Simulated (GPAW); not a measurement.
Crystal: Bi.

```
CELL_PARAMETERS angstrom
-1.98143 1.98143 1.98143
1.98143 -1.98143 1.98143
1.98143 1.98143 -1.98143
ATOMIC_POSITIONS crystal
Bi 0.00000 0.00000 0.00000
```

This isn't the form of Bi at room conditions, which is rhombohedral.

| Quantity | Value |
| --- | --- |
| Program | GPAW 26.7.0 |
| Task | relaxation of cell and atoms |
| Functional | revPBE |
| Dispersion | D4 |
| Potentials or basis | the program's PAW data sets (release 1.2.1) made for this functional |
| Cutoff | 600 eV |
| Basis | pw |
| k mesh | 9 × 9 × 9 |
| Occupations | fermi-dirac, width 0.05 eV |
| Spin | no spin polarisation |

At the start: pressure -2.0 GPa; volume 31.12 Å³/atom.

Q: Where does the relaxation end?

A: Over 3 steps the energy falls by 7.1 meV/atom and the volume is 29.94 Å³/atom (-3.8 %); space group Im-3m (No. 229, to 0.05 Å).

Step by step:
| step | energy change (eV) | largest force (eV/Å) | pressure (GPa) | volume (Å³) |
| --- | --- | --- | --- | --- |
| 1 | 0.0000 | 0.0000 | -2.05 | 31.12 |
| 2 | -0.0051 | 0.0000 | -1.16 | 30.59 |
| 3 | -0.0071 | 0.0000 | 0.03 | 29.94 |

Final structure:
```xyz
1
Lattice="-1.9561 1.9561 1.9561 1.9561 -1.9561 1.9561 1.9561 1.9561 -1.9561" Properties=species:S:1:pos:R:3 pbc="T T T"
Bi    0.0000    0.0000    0.0000
```

Caveat: the real-space grid changes only in steps as the cell moves; pairwise dispersion overbinds metals, which lowers pressure and volume.

Run time: the revPBE+D4 cell relaxation behind this took 24 s on one thread of Arm Neoverse V1. The host was shared, so the time is rough.
